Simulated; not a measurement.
# TiPd: convergence with k mesh

Crystal: TiPd.

```
Pd Ti
1.0
     3.18000    0.00000    0.00000
     0.00000    3.18000    0.00000
     0.00000    0.00000    3.18000
Pd Ti
1 1
Direct
  0.00000 0.00000 0.00000
  0.50000 0.50000 0.50000
```

* Program: an electronic-structure code
* Task: convergence study
* Functional: PBE
* Potentials or basis: SPMS NC
* Cutoff: 707 eV (not typed: the program's choice for these potentials)
* k mesh: 3 × 3 × 3
* Occupations: cold, width 0.05 eV
* Spin: no spin polarisation

These are the settings of the first run; the series varies k mesh, with any setting tied to it.

Hardware: 2 threads of Intel(R) Xeon(R) Processor @ 2.50GHz (Skylake/Cascade Lake), with other jobs on the host.

```csv
k mesh,"energy less the tightest run, at zero smearing (meV/atom)",pressure (GPa),SCF cycles,CPU time (s),peak memory (GiB)
3 × 3 × 3,12.88,-1.67,12,1.1,0.26
4 × 4 × 4,-43.36,-0.54,11,1.8,0.27
5 × 5 × 5,36.53,0.66,13,2,0.27
6 × 6 × 6,0.88,-0.62,11,3.5,0.29
8 × 8 × 8,3.11,-0.23,12,4.8,0.31
9 × 9 × 9,0.79,-0.46,10,4.6,0.31
11 × 11 × 11,1.82,-0.45,11,8,0.33
14 × 14 × 14,0.00,-0.42,11,16,0.37
```

Against the tightest run, the pressure stays within 0.1 GPa from 9 × 9 × 9 on. Not settled before the last step: the energy (to 1 meV/atom). Meshes of other sizes hit other points, so gaps and Fermi surfaces needn't settle smoothly. The tightest run that finished is the yardstick and may itself not be fully converged.
